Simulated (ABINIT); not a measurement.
## HgS: band structure with PBEsol

Crystal: HgS.

```
CELL_PARAMETERS angstrom
0.00000 2.92585 2.92585
2.92585 0.00000 2.92585
2.92585 2.92585 0.00000
ATOMIC_POSITIONS crystal
Hg 0.00000 0.00000 0.00000
S 0.75000 0.75000 0.75000
```

Measurements of this composition are mostly on another form, of space group No. 152.

```yaml
Program: ABINIT 10.8.3 (patched build)
Task: band structure
Functional: PBEsol
Potentials_or_basis: PseudoDojo NC SR PBEsol v0.4.1 standard
Cutoff: 898 eV
k_mesh: 8 × 8 × 8
Occupations: fermi-dirac, width 0.05 eV
Spin: no spin polarisation
```

- Pressure: 0.7 GPa
- Band gap on the k mesh: none (metal or under the smearing width)
- Valence electrons inside the program's atomic spheres: Hg 16.48; S 3.84

Levels at the corners of the path, in eV from the Fermi level:
| point | band 9 | band 10 | band 11 | band 12 | band 13 | band 14 | band 15 | band 16 | band 17 | band 18 |
| --- | --- | --- | --- | --- | --- | --- | --- | --- | --- | --- |
| Γ | -6.25 | -6.25 | -0.62 | -0.06 | -0.06 | -0.06 | 5.85 | 5.85 | 5.85 | 9.67 |
| X | -6.09 | -5.82 | -4.97 | -2.42 | -2.42 | 3.10 | 3.23 | 8.29 | 10.09 | 10.09 |
| W | -6.32 | -5.47 | -5.27 | -2.93 | -2.42 | 3.72 | 5.12 | 6.57 | 7.64 | 10.47 |
| K | -6.17 | -5.62 | -5.21 | -2.98 | -1.97 | 3.20 | 4.54 | 7.90 | 8.36 | 8.98 |
| Γ | -6.25 | -6.25 | -0.62 | -0.06 | -0.06 | -0.06 | 5.85 | 5.85 | 5.85 | 9.67 |
| L | -6.18 | -5.85 | -5.65 | -1.05 | -1.05 | 1.44 | 6.59 | 6.59 | 6.73 | 9.89 |
| U | -6.17 | -5.62 | -5.21 | -2.98 | -1.97 | 3.20 | 4.54 | 7.90 | 8.36 | 8.98 |
| W | -6.32 | -5.47 | -5.27 | -2.93 | -2.42 | 3.72 | 5.12 | 6.57 | 7.64 | 10.47 |
| L | -6.18 | -5.85 | -5.65 | -1.05 | -1.05 | 1.44 | 6.59 | 6.59 | 6.73 | 9.89 |
| K | -6.17 | -5.62 | -5.21 | -2.98 | -1.97 | 3.20 | 4.54 | 7.90 | 8.36 | 8.98 |

It took 4.6 min on 1 thread of Arm Neoverse V1, with other jobs on the host, peak memory 0.21 GiB.

Caveat: spin-orbit coupling is left out, which moves the levels of the heavy elements.
